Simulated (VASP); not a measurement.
SnPt3 under changes of volume

One of the cells (16.320 Å³/atom); the others are scaled copies at fixed shape and fractional positions:

```
CELL_PARAMETERS angstrom
4.02649 0.00000 0.00000
0.00000 4.02649 0.00000
0.00000 0.00000 4.02649
ATOMIC_POSITIONS crystal
Pt 0.50000 0.50000 0.00000
Pt 0.50000 0.00000 0.50000
Pt 0.00000 0.50000 0.50000
Sn 0.00000 0.00000 0.00000
```

- Program: VASP 6.6.1
- Functional: PBEsol
- Potentials or basis: VASP PAW PBE potentials, release 64 (Pt, Sn_d)
- Cutoff: 520 eV
- k mesh: 7 × 7 × 7
- Occupations: fermi-dirac, width 0.05 eV
- Spin: no spin polarisation

```tsv
volume (Å³/atom)	energy over the lowest point (meV/atom)	pressure (GPa)
15.040	52.62	18.2
15.360	?	?
15.680	4.70	6.0
16.320	0.00	-3.5
16.640	10.72	-7.4
16.960	28.78	-10.8
```

Question: What does the run at 15.360 Å³/atom give?

Answer: Energy over the lowest point 22.55 meV/atom; pressure 11.7 GPa.

Worked out: A Birch-Murnaghan fit of order 3 (a polynomial in V^(-2/3)) to the other rows has its minimum at 16.07 Å³/atom with B0 = V·E''(V) = 231 GPa and B' = 5.4. It gives 22.55 meV/atom at 15.360 Å³/atom, against the run's 22.55, and -dE/dV = 11.9 GPa, against 11.7.

Energies are extrapolated to zero smearing.

Caveats: the PAW data sets were made with another functional, which shifts forces and pressure a little.

Time and hardware: 6 timed runs behind this (PBEsol equation of state; inputs of 4 atoms) took 31 to 38 s of wall time each (median 35 s), on one MPI rank of Intel Xeon Platinum 8488C (Sapphire Rapids). Launch command: `mpirun -np 1 vasp_std > vasp.out`. The hosts were shared with other jobs, which can slow a run.
